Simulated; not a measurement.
## Nb2AlC: stable or not

It was relaxed at this level from a Materials Project cell.

Theory: DFT PBE, scalar-relativistic, plane waves, PAW. The final run on the 8-atom cell used 420 eV, a Γ-centred 12×12×4 mesh, 0.10 eV smearing and no spin polarisation.

Space group P6_3/mmc (No. 194). a = 3.117 Å, b = 3.117 Å, c = 13.944 Å, α = 90.00°, β = 90.00°, γ = 120.00°
```
atom  site  symmetry       x       y       z
  Al    2d      -6m2  0.3333  0.6667  0.7500
  Nb    4f       3m. 0.3333  0.6667  0.0890
   C    2a      -3m. 0.0000  0.0000  0.0000
```

The zero of energy is the elements' standard structures at the same level; no fitted shifts are applied.

Problem. These tests were run: energy against the elements; random kick, then relaxation without symmetry; phonons at Γ. What do they show?

Solution.

```json
{"test": "energy against the elements", "result": "−0.54 eV/atom"}
{"test": "random kick, then relaxation without symmetry", "result": "returns"}
{"test": "phonons at Γ", "result": "lowest optical mode 82 cm⁻¹"}
```

It fails none of these tests. Competing phases weren't compared here. Phonons away from Γ weren't computed.

The reference form of C is held partly by dispersion forces, which this level lacks. The kick test ran on a coarse mesh. The run for the phonons used a 12×12×4 k mesh and Fermi–Dirac smearing of 0.15 eV.

Wall-clock times, where recorded: PBE single point (2 runs, 8 atoms), 1.8 to 7.1 s each; PBE cell relaxation (8 atoms), 51 s; PBE phonon run, 11 min. They ran on one thread of Intel Xeon 6975P-C (Granite Rapids). This isn't a like-for-like benchmark. The hosts were shared, so the times are rough. The program was a development build.
